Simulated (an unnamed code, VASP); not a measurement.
CuAu3 in VASP and in the unnamed code

```xyz
4
Lattice="4.0129 0.0000 0.0000 0.0000 4.0129 0.0000 0.0000 0.0000 4.0129" Properties=species:S:1:pos:R:3 pbc="T T T"
Cu    0.0000    0.0000    0.0000
Au    2.0065    2.0065    0.0000
Au    2.0065    0.0000    2.0065
Au    0.0000    2.0065    2.0065
```

Alike in both runs: task relaxation of cell and atoms; functional PBE; dispersion D3(BJ); k mesh 12 × 12 × 12; occupations gaussian, width 0.1 eV; no spin polarisation.

|  | VASP | unnamed code |
| --- | --- | --- |
| version | VASP 6.6.1 | unnamed code |
| potentials or method | VASP PAW PBE potentials, release 64 (Cu, Au) | scalar-relativistic, plane waves, PAW |
| plane-wave cutoff (eV) | 600 | 420 |
| valence electrons in the cell | 44 | 76 |

```tsv
	VASP	unnamed code	unnamed code less VASP
gap on the k mesh at the Fermi level, each at its own relaxed structure (eV)	none	none	-
relaxed volume (Å³/atom)	15.87	15.88	+0.006
relaxed cell length with the largest relative difference (Å)	3.989	3.990	+0.0005
energy change over the relaxation (meV/atom)	-3	-2	+0.2
```

A gap of «none» marks a metal or a gap that the smearing closes. The two sets of potentials don't hold the same shells in valence.

Caveats: pairwise dispersion overbinds metals, which lowers pressure and volume. Spin-orbit coupling is left out, which matters for the levels of Au.

How long it took:

- unnamed code: 74 s of wall time on 1 thread of an Arm Neoverse V1, started by `dft run input.yaml --threads 1 --pin off --max-ram 2048MiB --backend cpu --events-out ev --progress --plain --runs-dir out`.

Each time is that of a single run on a host shared with other jobs, which can slow it. The unnamed code's time covers its whole relaxation, of 5 steps. The unnamed code was a development build. These times show the scale of the cost.
